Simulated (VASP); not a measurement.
A run of VASP 6.6.1 is set up as follows.

The input INCAR:

```
SYSTEM = CsI
  ALGO = Normal
  EDIFF = 1E-6
  ENCUT = 520
  GGA = PE
  ISIF = 2
  ISMEAR = 1
  LASPH = .TRUE.
  LCHARG = .FALSE.
  LREAL = .FALSE.
  LWAVE = .FALSE.
  NBANDS = 15
  NELM = 100
  PREC = Accurate
  SIGMA = 0.1
```

KPOINTS

```
k-points
0
G
  3 3 3
  0 0 0
```

The input POSCAR:

```
CsI
1.0
    4.5667000000      0.0000000000      0.0000000000
    0.0000000000      4.5667000000      0.0000000000
    0.0000000000      0.0000000000      6.5667000000
Cs I
1 1
Direct
    0.0000000000      0.0000000000      0.0000000000
    0.5000000000      0.5000000000      0.3477165091
```

Potentials or basis: VASP PAW PBE potentials, release 64 (Cs_sv, I).

The run is started by

```bash
$ cat potpaw_PBE.64/Cs_sv/POTCAR potpaw_PBE.64/I/POTCAR > POTCAR
$ mpirun -np 1 vasp_std > vasp.out
```

(1) Estimate the largest force.

(2) What does it give for the band gap on the k mesh?

Answers

(1) 0.312 eV/Å.

(2) 2.29 eV, indirect (least direct gap 2.34 eV).

Caveat: the k mesh is coarse (spacing up to 0.46 Å⁻¹), so the values aren't converged; spin-orbit coupling is left out, which moves the levels of the heavy elements.

Run time: the PBE single point behind this (2 atoms in its input) needed 10 s (wall time) on one MPI rank of Intel Xeon 6975P-C (Granite Rapids). The host was shared, so the time is rough.
